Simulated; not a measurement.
Sensitivity of the gradients in ZrO₂ to the input

Cell: an entry of the Crystallography Open Database (COD), atoms as given.

Space group P2_1/c (No. 14); a = 5.1690, b = 5.2320, c = 5.3410 Å, β = 99.25°.

```
site  Wyckoff  site symmetry       x       y       z
  Zr       4e              1  0.2758  0.0404  0.2089
  O5       4e              1  0.0690  0.3420  0.3450
  O9       4e              1  0.4510  0.7580  0.4790
```

One atom of each set is listed.

Reference run. Level of theory: DFT, PBE, plane waves and PAW (field gradients read without the response of the frozen cores, which leaves them typically 4 to 6 % off), scalar-relativistic, 420 eV cutoff, Γ-centred 5×5×5 k-points, Fermi–Dirac smearing 0.02 eV.

Task: The input is changed as follows: `hamiltonian.xc`: pbe → r2scan; `total_charge`: not typed → 1. What happens to V_zz (10²¹ V/m²) and η?

Result: 

```csv
site,V_zz reference,η reference,V_zz changed,η changed
Zr,6.29,0.45,5.88,0.41
O5,1.08,0.65,3.03,0.16
O9,1.23,0.73,1.03,0.81
```

The largest change of V_zz along a kept axis is on Zr, from 6.29 to 5.88. The whole tensor moves most on O5, by 3.72 along its most changed direction. In per cent, |V_zz| changes by -7 on Zr (all sites that start above 2). On O5 the largest principal value lies along another axis in the second run, so the two V_zz can't be compared directly. The cutoff that the program takes moves with it, from 420 to 500 eV. The changed cell holds a charge of +1 on a uniform background, so it isn't the neutral crystal. It has an odd number of electrons and no spin polarisation, so the extra carrier is shared by both spins and spread out, where a real one carries spin and can localise. The gap no longer holds the Fermi energy in the changed run, so its gradients also hang on the k-mesh and the smearing. SCF iterations: 7 and 9.

On the reference run: The largest force is 0.7 eV/Å, so the atoms aren't at the calculated equilibrium and relaxing them would move these values. Without spin–orbit coupling (the program notes it for Zr) the gradients can shift by some per cent, and by up to a factor of two, as the program warns.

Run times: of two timed runs behind this (inputs of 12 atoms), the shorter took 12 s of wall time and the longer 28 s, on one thread of Intel Xeon 6975P-C (Granite Rapids). Launch command: `dft run input.yaml --threads 1 --pin off --max-ram 3072MiB --backend cpu --events-out ev --progress --plain --runs-dir out`. The hosts were shared with other jobs. The program was a development build.
